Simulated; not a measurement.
**LiF: a single-point run**

The task is a single-point run on LiF. The structure is shown as the input types it.

Computed with an electronic-structure code (density functional or hybrid calculation with the settings of its input, plane waves (as first typed), unless a step's input says otherwise).

2 further runs of the same task are left out: 2 that didn't finish.

## Step 1: The structure to begin with

It takes space group Fm-3m (No. 225, cubic). Conventional cell: a = 3.990 Å, b = 3.990 Å, c = 3.990 Å, α = 90.00°, β = 90.00°, γ = 90.00°. Li (site symmetry m-3m) has 6 F at 1.99 Å as nearest neighbours. F (site symmetry m-3m) has 6 Li at 1.99 Å as nearest neighbours.

As a file:

```
CELL_PARAMETERS angstrom
0.00000 1.99487 1.99487
1.99487 0.00000 1.99487
1.99487 1.99487 0.00000
ATOMIC_POSITIONS crystal
Li 0.00000 0.00000 0.00000
F 0.50000 0.50000 0.50000
```

## Step 2: Input and run

input.yaml reads:

```yaml
crystal:
  lattice:
    - [0.0, 1.9948691814, 1.9948691814]
    - [1.9948691814, 0.0, 1.9948691814]
    - [1.9948691814, 1.9948691814, 0.0]
  atoms:
    - { symbol: Li, position: [0.0, 0.0, 0.0] }
    - { symbol: F, position: [0.5, 0.5, 0.5] }
kpoints:
  mp_grid: { grid: [8, 8, 8] }
hamiltonian:
  xc: pbesol
scf:
  occupations: { method: gaussian, width: 4 }
  n_extra_bands: 4
output:
  forces: true
  stress: true
  eigenvalues: true
```

Run with:

```
$ dft run input.yaml --threads 4 --pin off --max-ram 3686MiB --backend cpu --events-out ev --progress --plain --runs-dir out
```

**Question.** How will this run end, and is anything wrong with its input?

The run converged and reported no error. Convergence says nothing about whether the input makes sense.

In the input, scf.occupations.method is gaussian; scf.occupations.width is 4. The width is far wider than usual, so occupations near the Fermi level are blurred and the entropy term grows.

The test: delete scf.occupations.width (the default then holds) and set scf.occupations.method to fixed.

Cost: of two timed runs behind this (inputs of 2 atoms), the shorter needed 0.31 s of wall time and the longer 0.32 s, on 4 threads (processor not recorded). Among them: PBEsol single point, 0.31 s. The program was a development build.
